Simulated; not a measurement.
A crystal relaxed with r2SCAN has space group R-3m:H (No. 166) and a = 2.882 Å, c = 15.481 Å.

```json
{"atom": "Na", "site": "3a", "x": "0.0000", "y": "0.0000", "z": "0.0000"}
{"atom": "Co", "site": "3b", "x": "0.6667", "y": "0.3333", "z": "0.8333"}
{"atom": "Xx", "site": "6c", "x": "0.3333", "y": "0.6667", "z": "0.8968"}
```

r2SCAN gives an indirect gap of 1.77 eV, from k = (0.370, 0.370, -0.458) to k = (0.240, 0.240, -0.495); the least direct gap is 1.88 eV at k = (0.240, 0.240, -0.495). With HSE06 the valence top lies at k = (0.370, 0.370, -0.458) and the conduction bottom at k = (0.240, 0.240, -0.495), 4.10 eV higher; the smallest vertical gap, at k = (1/4, 1/4, -1/2), is 4.24 eV. The PBE0 gap is indirect, 4.88 eV (k = (0.370, 0.370, -0.458) to k = (0.240, 0.240, -0.495)), below the direct gap of 5.03 eV at k = (1/4, 1/4, -1/2). Meshes: r2SCAN 10×10×10, HSE06 8×8×8, PBE0 8×8×8. r2SCAN's ε∞ is 6.6 along x and y, 3.4 along z.

Q: Which element is Xx?
A. S
B. Te
C. O
D. Se

A: C. Xx is O: NaCoO₂ (R-3m) from a database of computed structures. Na has 6 O at 2.31 Å; Co has 6 O at 1.93 Å; O has 3 Co at 1.93 Å and 3 Na at 2.31 Å.

No spin polarisation and no zero-point or thermal motion.

Where an edge lies off the special points, it is a point of the mesh or the k point where a search put PBE's edge or least direct gap, reused for the other functionals, whose own edges may lie a little apart.

Coordinates of k points refer to the reciprocal vectors of the primitive cell of the runs.

Time and hardware: 8 timed runs behind this (inputs of 4 atoms) took 3.6 s to 5 min of wall time each (median 23 s), on 2 threads of Arm Neoverse V1. For example: PBE band structure, 4.5 s; r2SCAN single point, 8.4 s; PBE relaxation, 18 s; r2SCAN relaxation, 28 s; PBE0 single point, 4.7 min; HSE06 single point, 5 min. This isn't a like-for-like benchmark. The hosts were shared, and the program was a development build.
